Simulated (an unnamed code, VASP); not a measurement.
Given: the input of a run of the unnamed code on Sb.

input.yaml

```yaml
crystal:
  lattice:
    - [2.1542, 1.2437279499, 3.758]
    - [-2.1542, 1.2437279499, 3.758]
    - [0.0, -2.4874558998, 3.758]
  atoms:
    - { symbol: Sb, position: [0.767643, 0.755074, 0.764791] }
    - { symbol: Sb, position: [0.250038, 0.227441, 0.222317] }
hamiltonian:
  xc: pbesol
  pseudopotentials: { kind: paw }
kpoints:
  mp_grid: { grid: [8, 8, 8] }
scf:
  occupations: { method: fermi_dirac, width: 0.05 }
output:
  forces: true
  stress: true
  eigenvalues: true
```

Potentials or basis: unnamed-code PAW.

The run is started by

```console
$ dft run input.yaml --threads 1 --pin off --max-ram 3584MiB --backend cpu --events-out ev --progress --plain --runs-dir out
```

Task: Translate it to VASP 6.6.1. Potentials there: VASP PAW PBE potentials, release 64 (Sb).

Result: As run (the cutoff follows the program's own potentials):

File INCAR:

```
PREC = Accurate ; ENCUT = 520
EDIFF = 1E-7 ; ISMEAR = -1
SIGMA = 0.05 ; LREAL = F
LASPH = T ; NELM = 100
ALGO = Normal ; ISIF = 2
LWAVE = F ; LCHARG = F
GGA = PS ; NBANDS = 12
```

File KPOINTS:

```
regular mesh
0
Gamma
  8 8 8
```

Contents of POSCAR:

```
Sb
1.0
    2.1542000000      1.2437279499      3.7580000000
   -2.1542000000      1.2437279499      3.7580000000
    0.0000000000     -2.4874558998      3.7580000000
Sb
2
Direct
    0.7676430000      0.7550740000      0.7647910000
    0.2500380000      0.2274410000      0.2223170000
```

Potentials or basis: VASP PAW PBE potentials, release 64 (Sb).

Command:

```sh
$ cat potpaw_PBE.64/Sb/POTCAR > POTCAR
$ mpirun -np 1 vasp_std > vasp.out
```

Both were run:

|  | VASP | unnamed code | unnamed code less VASP |
| --- | --- | --- | --- |
| gap on the k mesh at the Fermi level (eV) | none | none | - |
| pressure (GPa) | -0.3 | -0.5 | -0.16 |
| largest component of the traceless stress (GPa) | 0.55 | 0.51 | -0.044 |
| rms of the force components (eV/Å) | 0.061 | 0.067 | +0.0063 |

Atom by atom the forces differ by 0.027 eV/Å (rms over components). A gap of «none» marks a metal or a gap that the smearing closes. With one functional, cell and mesh, what is left measures potentials, basis and numerics. The two sets of potentials don't hold the same shells in valence.

Caveats: the PAW data sets were made with another functional, which shifts forces and pressure a little (VASP); the PAW data sets come from PBE, with cores solved anew for the run's functional, which leaves a small shift of forces and pressure (unnamed code). Spin-orbit coupling is left out, which matters for the levels of Sb.

How long it took:

|  | unnamed code | VASP |
| --- | --- | --- |
| wall time | 25 s | not given |
| run on | 1 thread | 1 core |
| processor | Intel Xeon at 2.3 GHz | Intel Xeon Platinum 8488C (Sapphire Rapids) |
| launch command | `dft run input.yaml --threads 1 --pin off --max-ram 3584MiB --backend cpu --events-out ev --progress --plain --runs-dir out` | `mpirun -np 1 vasp_std > vasp.out` |

Each run was timed once on a shared host, so it is rough. A time includes anything else that the run computed. The unnamed code was a development build. These times show the scale of the cost.
